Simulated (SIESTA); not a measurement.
Runs of SIESTA 5.4.2 on CuO (Tenorite). The structure is monoclinic, space group C2/c (No. 15). Conventional cell: a = 4.684 Å, b = 3.423 Å, c = 5.129 Å, α = 90.00°, β = 99.54°, γ = 90.00°. Around Cu (site symmetry -1) lie 4 O at 1.95 to 1.96 Å. Around O (site symmetry 2) lie 4 Cu at 1.95 to 1.96 Å. 

| level | potentials or basis | gap on the mesh (eV) | pressure (GPa) | largest force (eV/Å) |
| --- | --- | --- | --- | --- |
| LDA | PseudoDojo 0.4 standard (LDA files), DZP (energy shift 0.003 Ry; two zetas on semicore shells) | none | (a) | 0.31 |
| PBE | PseudoDojo 0.4 standard (PBE files), DZP (energy shift 0.003 Ry; two zetas on semicore shells) | none | 7.0 | 0.10 |
| PBE | PseudoDojo 0.4 standard (PBE files), TZDP (energy shift 0.003 Ry; two zetas on semicore shells) | none | 5.7 | (b) |
| PBEsol | PseudoDojo 0.4 standard (PBEsol files), DZP (energy shift 0.003 Ry; two zetas on semicore shells) | none | -1.5 | 0.21 |

Alike in all rows: task band structure; no spin polarisation; cell as given; k mesh 10 × 10 × 5; smearing fermi-dirac 0.05 eV; grid cutoff 800 Ry; energy shift 0.003 Ry.

Task: Fill in the values left out.

Result: (a) -8.0; (b) 0.14.

Caveats: short orbitals over semicore shells can move pressures by several GPa; the basis of atomic orbitals isn't converged, which shifts pressures, moduli and gaps; the run has no spin polarisation; semilocal functionals often make such compounds metallic where correlation or magnetic order opens a gap, which also shifts bond lengths.

A gap of «none» marks a metal or a gap under the smearing width.

Wall-clock times with 4 atoms in the input: LDA band structure, 41 s on one thread of Intel Xeon 6975P-C (Granite Rapids); PBE band structure (2 runs), 43 to 90 s each on one thread of Intel Xeon 6975P-C (Granite Rapids); PBEsol band structure, 2.7 min on one thread of Intel Xeon at 2.5 GHz (Skylake/Cascade Lake). Launch command of the longest: `siesta < CuO.fdf > CuO.out 2>&1`. Each time covers all that its run computed. The hosts were shared, so the times are rough.
